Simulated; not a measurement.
Gradients and hyperfine constants around a point defect in GaN with Gd replacing Ga

Defect: Gd replacing Ga, neutral cell, 32 atoms; a supercell of GaN (wurtzite type, P6_3mc) built from a COD entry, with the ions relaxed around the defect (PBE).

```cif
data_GdGa15N16
_symmetry_space_group_name_H-M 'P3m1'
_symmetry_Int_Tables_number 156
_cell_length_a 6.3600
_cell_length_b 6.3600
_cell_length_c 10.3320
_cell_angle_alpha 90.000
_cell_angle_beta 90.000
_cell_angle_gamma 120.000
loop_
_atom_site_label
_atom_site_type_symbol
_atom_site_symmetry_multiplicity
_atom_site_Wyckoff_symbol
_atom_site_fract_x
_atom_site_fract_y
_atom_site_fract_z
Gd Gd 1 a 0.0000 0.0000 0.0052
Ga2 Ga 1 a 0.0000 0.0000 0.4979
Ga3 Ga 3 d 0.0038 0.5019 0.9971
Ga4 Ga 3 d 0.9969 0.4984 0.5000
Ga9 Ga 3 d 0.1694 0.8306 0.2564
Ga10 Ga 3 d 0.1691 0.8309 0.7435
Ga15 Ga 1 c 0.6667 0.3333 0.2469
Ga16 Ga 1 c 0.6667 0.3333 0.7503
N17 N 1 a 0.0000 0.0000 0.2175
N18 N 1 a 0.0000 0.0000 0.6882
N19 N 3 d 0.0016 0.5008 0.1870
N20 N 3 d 0.9956 0.4978 0.6856
N25 N 3 d 0.1686 0.8314 0.4428
N26 N 3 d 0.1802 0.8198 0.9276
N31 N 1 c 0.6667 0.3333 0.4345
N32 N 1 c 0.6667 0.3333 0.9393
```

One atom of each set is listed.

The numbers come from a DFT calculation (PBE, plane waves and PAW, scalar-relativistic, collinear spin, 420 eV cutoff, Γ-centred 4×4×2 k-points, Fermi–Dirac smearing 0.01 eV). Start moments as typed (μB): 7 on each Gd, none on the rest.

V_zz is the principal component of the electric field gradient with the largest magnitude, η = (V_xx − V_yy)/V_zz and C_Q = eQV_zz/h.

Moments used: Q(157Gd) = 1350 mb; Q(14N) = 20.44 mb; Q(69Ga) = 171.0 mb.

A_iso = (2μ₀/3) g_e μB g_N μN ρ_s(0)/(2S h), the Fermi-contact part, from the all-electron spin density at the nucleus; none is given for heavy atoms that carry spin.

The last gradient column comes from a run on the pure host: its own cell of 4 atoms at the same lattice, PBE, 12×12×7 k-points, ions relaxed with PBE. Small differences can come from the two k-meshes. Its pressure is 7 GPa.

(1) List the sites by distance from the defect with their parameters.

## Answers

(1) The cell carries 7 unpaired electrons (S = 7/2).

```
site  atoms alike  distance (Å)  to the next image (Å)  V_zz (10²¹ V/m²)     η  C_Q (MHz)  V_zz (η) in the pure host  m (μB)  A_iso (MHz)
  Gd            1          0.00                   6.36             -7.82  0.00       -255             Ga 0.42 (0.00)    6.68            –
 N26            3          2.14                   4.81             -5.65  0.01      -2.79               0.024 (0.00)   -0.02   -1.0 (14N)
 N17            1          2.19                   6.73             -5.86  0.00      -2.89               0.024 (0.00)   -0.01   -0.8 (14N)
 Ga3            3          3.18                   3.18              3.40  0.58       14.1                0.42 (0.00)    0.00   0.6 (69Ga)
 Ga9            3          3.20                   5.49              2.07  0.91       8.56                0.42 (0.00)    0.00   0.9 (69Ga)
 N18            1          3.27                   7.06            -0.039  0.00     -0.019               0.024 (0.00)    0.01    0.3 (14N)
Ga10            3          3.28                   5.54              1.24  0.22       5.14                0.42 (0.00)    0.00   0.3 (69Ga)
 N19            3          3.69                   3.69              0.40  0.77      0.198               0.024 (0.00)    0.00    0.2 (14N)
 N32            1          3.73                   3.73             -0.16  0.00     -0.080               0.024 (0.00)    0.01    0.3 (14N)
 N31            1          5.76                   5.76             0.034  0.00      0.017               0.024 (0.00)    0.00    0.0 (14N)
 Ga4            3          6.02                   6.02             -0.47  0.03      -1.94                0.42 (0.00)    0.00   0.0 (69Ga)
```

The nearest sites are listed, then the nearest (where missing) and the farthest of each element: 11 of 16 sites, with |V_zz| up to 1.80 on the others.

Against the pure host, among the host's own atoms, the gradient tensor moves most on N17 at 2.19 Å, by 5.88 along its most changed direction (V_zz from 0.024 to -5.86); on Ga4, the farthest listed (6.02 Å), it moves by 0.88. On Ga9 and Ga10 the largest value lies along another axis than in the host, so the two V_zz can't be compared directly. On Ga4 the defect's part outweighs the host's, and V_zz turns sign along the same axis.

The impurity has 4 N at 2.14–2.19 Å; also 1 N at 3.27 Å.

The defect repeats with the cell of 32 atoms, so it feels its images. Ga3, N19, N32, N31 and Ga4 lie about as near to a second image as to the first, so V_zz and η there (zeros too) aren't those beside a lone defect. The centre was started off its lattice site, so that it could distort. Without spin–orbit coupling the gradients at and beside Gd can be off by some per cent, at some sites by more. The cell keeps the host's lattice, and with the defect in it the PBE pressure is 14 GPa. Where η is near 1 the sign of V_zz means little. Semilocal functionals spread defect spins too far and underestimate core polarisation. Measured constants also hold orbital terms, which on transition-metal ions can be as large as the contact part and opposite in sign. On Gd A_iso is a small difference of large parts, and can be wrong severalfold and even in sign.

Of two timed runs behind this (inputs of 4 to 32 atoms), the shorter took 47 s of wall time and the longer 10 min, on 1 to 4 threads of Arm Neoverse N1 or Intel Xeon at 2.5 GHz (Skylake/Cascade Lake). Launch command of the longer: `dft run input.yaml --threads 4 --pin off --max-ram 10240MiB --backend cpu --events-out ev --progress --plain --runs-dir out`. The machines were shared with other jobs. The program was a development build.
